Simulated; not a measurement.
Relaxed structure of H2Se on the (010) surface of SnS, one molecule per 65.9 Å² (the molecule's atoms stand last):

```yaml
crystal:
  lattice:
    - [8.10979, 0.00000, 0.00000]
    - [0.00000, 8.12276, 0.00000]
    - [0.00000, 0.00000, 26.55049]
  atoms:
    - { symbol: Sn, position: [0.75000, 0.12500, 0.30131] }
    - { symbol: Sn, position: [0.75000, 0.62500, 0.30131] }
    - { symbol: Sn, position: [0.25000, 0.12500, 0.30131] }
    - { symbol: Sn, position: [0.25000, 0.62500, 0.30131] }
    - { symbol: S, position: [0.50000, 0.37500, 0.31185] }
    - { symbol: S, position: [0.50000, 0.87500, 0.31185] }
    - { symbol: S, position: [0.00000, 0.37500, 0.31185] }
    - { symbol: S, position: [0.00000, 0.87500, 0.31185] }
    - { symbol: S, position: [0.75000, 0.12500, 0.39917] }
    - { symbol: S, position: [0.75000, 0.62500, 0.39917] }
    - { symbol: S, position: [0.25000, 0.12500, 0.39917] }
    - { symbol: S, position: [0.25000, 0.62500, 0.39917] }
    - { symbol: Sn, position: [0.50000, 0.37500, 0.40970] }
    - { symbol: Sn, position: [0.50000, 0.87500, 0.40970] }
    - { symbol: Sn, position: [0.00000, 0.37500, 0.40970] }
    - { symbol: Sn, position: [0.00000, 0.87500, 0.40970] }
    - { symbol: Sn, position: [0.02678, 0.12499, 0.51560] }
    - { symbol: Sn, position: [0.02662, 0.62549, 0.51585] }
    - { symbol: Sn, position: [0.52756, 0.12592, 0.51503] }
    - { symbol: Sn, position: [0.52779, 0.62454, 0.51497] }
    - { symbol: S, position: [0.75933, 0.37544, 0.52769] }
    - { symbol: S, position: [0.75800, 0.87555, 0.52591] }
    - { symbol: S, position: [0.25735, 0.37548, 0.52730] }
    - { symbol: S, position: [0.25897, 0.87557, 0.52546] }
    - { symbol: S, position: [0.00749, 0.12466, 0.61345] }
    - { symbol: S, position: [0.00742, 0.62664, 0.61375] }
    - { symbol: S, position: [0.50726, 0.12692, 0.61253] }
    - { symbol: S, position: [0.50735, 0.62413, 0.61249] }
    - { symbol: Sn, position: [0.77359, 0.37560, 0.62512] }
    - { symbol: Sn, position: [0.76973, 0.87549, 0.62391] }
    - { symbol: Sn, position: [0.27354, 0.37547, 0.62463] }
    - { symbol: Sn, position: [0.27627, 0.87549, 0.62299] }
    - { symbol: Se, position: [0.00653, 0.88967, 0.74738] }
    - { symbol: H, position: [0.02540, 0.75559, 0.70976] }
    - { symbol: H, position: [0.02336, 0.01331, 0.70634] }
```

Level of theory: DFT PBE+D3(BJ), scalar-relativistic, plane waves, PAW. Plane waves to 420 eV, a k mesh through Γ of 2×2×1 on the computed 35-atom cell and Gaussian smearing (0.05 eV); no spin polarisation. A dipole correction removes the field between periodic images along c.

The slab and the molecular layer are also computed alone at these places.

Q: How does the adsorption energy per molecule split into interaction and deformation?

A: E_ads = -0.320 eV: interaction of the rigid parts -0.328 eV, deformation of the slab +0.004 eV, deformation of the molecule with its lateral interactions +0.004 eV.

Q: How much charge moves across the plane at z = 17.68 Å, midway between slab and molecule?

A: About 0.01 electrons a cell move down to the slab; half the integral of |Δρ| is 0.12 e.

Q: How does the density difference (whole less rigid parts, positive where electrons gather), summed over the plane, run along c?

A:
| z (Å) | Δρ (e/Å) |
| --- | --- |
| 6.05 | 0.000 |
| 6.34 | 0.000 |
| 6.49 | 0.000 |
| 6.79 | 0.000 |
| 6.93 | 0.000 |
| 7.23 | 0.000 |
| 7.52 | 0.000 |
| 7.67 | 0.000 |
| 7.97 | 0.000 |
| 8.11 | 0.000 |
| 8.41 | 0.000 |
| 8.70 | 0.000 |
| 8.85 | 0.000 |
| 9.15 | 0.000 |
| 9.29 | 0.000 |
| 9.59 | 0.000 |
| 9.88 | 0.000 |
| 10.03 | 0.000 |
| 10.33 | 0.000 |
| 10.47 | 0.000 |
| 10.77 | 0.000 |
| 10.92 | 0.000 |
| 11.21 | 0.000 |
| 11.51 | 0.000 |
| 11.65 | -0.001 |
| 11.95 | -0.001 |
| 12.10 | -0.002 |
| 12.39 | -0.002 |
| 12.69 | -0.001 |
| 12.83 | 0.000 |
| 13.13 | 0.004 |
| 13.28 | 0.004 |
| 13.57 | -0.001 |
| 13.87 | -0.004 |
| 14.01 | 0.000 |
| 14.31 | 0.013 |
| 14.46 | 0.012 |
| 14.75 | 0.000 |
| 15.05 | -0.013 |
| 15.19 | -0.016 |
| 15.49 | -0.011 |
| 15.64 | -0.002 |
| 15.93 | 0.018 |
| 16.23 | 0.018 |
| 16.37 | 0.009 |
| 16.67 | 0.003 |
| 16.82 | 0.007 |
| 17.11 | 0.010 |
| 17.41 | 0.000 |
| 17.55 | -0.002 |
| 17.85 | 0.000 |
| 18.00 | 0.001 |
| 18.29 | -0.006 |
| 18.44 | -0.013 |
| 18.73 | -0.025 |
| 19.03 | -0.013 |
| 19.18 | -0.003 |
| 19.47 | 0.001 |
| 19.62 | -0.002 |
| 19.91 | -0.006 |
| 20.21 | -0.004 |
| 20.36 | -0.001 |
| 20.65 | 0.005 |
| 20.80 | 0.007 |
| 21.09 | 0.006 |
| 21.39 | 0.004 |
| 21.54 | 0.003 |
| 21.83 | 0.002 |
| 21.98 | 0.001 |
| 22.27 | 0.001 |

The reference crystal is a form of SnS, which isn't its usual structure.

Cost: 6 runs of about 110 core-minutes in all, on Arm Neoverse V1 (shared hosts).